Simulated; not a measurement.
# TiS2: one contact scaled

An exercise on one series of results from a longer session: the logs are not shown, and one member is left open.

Program: an electronic-structure code. Level of theory: DFT r²SCAN, with the methods named in each step. These are calculated values, not measurements.

3 further runs of the same task are left out: 3 that didn't finish.

## The starting structure

It takes space group P-3m1 (No. 164, trigonal). The conventional cell has a = 3.412 Å, b = 3.412 Å, c = 5.695 Å, α = 90.00°, β = 90.00°, γ = 120.00°. Ti (site symmetry -3m) is surrounded by 6 S at 2.43 Å. S (site symmetry 3m) has 3 Ti at 2.43 Å as nearest neighbours.

Structure file:

```xyz
3
Lattice="3.4120 0.0000 0.0000 -1.7060 2.9549 0.0000 0.0000 0.0000 5.6950" Properties=species:S:1:pos:R:3 pbc="T T T"
Ti    0.0000    0.0000    0.0000
S     0.0000    1.9699    1.4238
S     1.7060    0.9850    4.2713
```

Atoms are numbered in the order of the input: Ti1, S2, S3.

Set-up of the first run:

File input.yaml:

```yaml
crystal:
  lattice:
    - [3.412, 0.0, 0.0]
    - [-1.706, 2.9548786777, 0.0]
    - [0.0, 0.0, 5.695]
  atoms:
    - { symbol: Ti, position: [0.0, 0.0, 0.0] }
    - { symbol: S, position: [0.3333333333, 0.6666666667, 0.25] }
    - { symbol: S, position: [0.6666666667, 0.3333333333, 0.75] }
kpoints:
  mp_grid: { grid: [10, 10, 6] }
scf:
  occupations: { method: fermi_dirac, width: 0.05 }
hamiltonian:
  xc: r2scan
  pseudopotentials: { kind: all_electron, lapw: { basis_error: 0.001 } }
output:
  forces: true
  stress: true
  eigenvalues: true
  populations: true
```

Started as:

```bash
> dft run input.yaml --threads 1 --pin off --max-ram 3072MiB --backend cpu --events-out ev --progress --plain --runs-dir out
```

Among the steps run: The bond as given, LAPW; Shortest bond scaled by 1, crystal datasets; Shortest bond scaled by 1.1, LAPW; Shortest bond scaled by 0.94, LAPW; Shortest bond scaled by 0.88, LAPW; Shortest bond scaled by 0.82, LAPW; Shortest bond scaled by 0.82, crystal datasets.

One of the session's tables, all rows but one given; the rest of the session is left out.

```
             method  length (Å)  force along the bond (eV/Å)  pressure (GPa)  largest force (eV/Å)
               LAPW       1.993                        6.496           11.22                 6.843
               LAPW       2.139                        2.840            5.20                 3.166
               LAPW       2.285                        0.851            1.69                 1.129
               LAPW       2.431                       -0.093           -0.22                 0.316
               LAPW       2.674                       -0.983           -1.25                 1.498
                PAW       1.993                        6.495           11.23                 6.842
                PAW       2.139                            ?               ?                     ?
                PAW       2.285                        0.851            1.70                 1.128
                PAW       2.431                       -0.092           -0.20                 0.315
                PAW       2.674                       -0.981           -1.24                 1.498
PAW (cutoff 600 eV)       1.993                        6.494           11.23                 6.841
   crystal datasets       1.993                        6.497           11.22                 6.843
   crystal datasets       2.431                       -0.093           -0.22                 0.317
```

Estimate the missing values for PAW, 2.139.

As computed: force along the bond (eV/Å): 2.842; pressure (GPa): 5.21; largest force (eV/Å): 3.167. In the column «force along the bond (eV/Å)» it lies between LAPW, 2.139 (2.840) and PAW (cutoff 600 eV), 1.993 (6.494).

To keep in mind: Rows by PAW come from runs of the same series that aren't printed here. Warnings in the runs' records: crystal datasets made.

Cost: 13 timed runs behind this (inputs of 3 atoms) took 13 s to 2.8 min of wall time each (median 45 s), on one thread of Arm Neoverse V2. The hosts were shared, so the times are rough. The program was a development build.
